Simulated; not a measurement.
SiC (Moissanite 3C):

```xyz
2
Lattice="0.0000 2.1790 2.1790 2.1790 0.0000 2.1790 2.1790 2.1790 0.0000" Properties=species:S:1:pos:R:3 pbc="T T T"
Si    0.0000    0.0000    0.0000
C     3.2685    3.2685    3.2685
```

| Item | Value |
| --- | --- |
| Program | unnamed code |
| Task | relaxation of cell and atoms |
| Functional | RPBE |
| Dispersion | D3(BJ) |
| Potentials or basis | all-electron LAPW, scalar-relativistic |
| Basis error allowed | 0.001 eV/atom |
| k mesh | 10 × 10 × 10 |
| Occupations | fermi-dirac, width 0.05 eV |
| Spin | no spin polarisation |

At the start: volume 10.35 Å³/atom.

Problem. Where does the relaxation end?

Solution. Over 6 steps the energy falls by 37.4 meV/atom and the volume is 9.62 Å³/atom (-7.0 %); space group F-43m (No. 216, to 0.05 Å).

Step by step:
```
step  energy change (eV)  largest force (eV/Å)  volume (Å³)
   1              0.0000                0.0000        20.69
   2             -0.0569                0.0000        19.93
   3             -0.0745                0.0000        19.17
   4             -0.0748                0.0000        19.25
   5             -0.0748                0.0000        19.25
   6             -0.0748                0.0000        19.25
```

Final structure:
```xyz
2
Lattice="0.0000 2.1270 2.1270 2.1270 0.0000 2.1270 2.1270 2.1270 0.0000" Properties=species:S:1:pos:R:3 pbc="T T T"
Si    0.0000    0.0000    0.0000
C     3.1905    3.1905    3.1905
```

Time and hardware: the RPBE+D3(BJ) cell relaxation behind this (2 atoms in its input) took 22 s of wall time on one thread of Intel Xeon Platinum 8375C (Ice Lake), with a peak memory of 0.31 GiB. The command was `dft run input.yaml --threads 1 --pin off --max-ram 3072MiB --backend cpu --events-out ev --progress --plain --runs-dir out`. The host was shared, and the program was a development build.
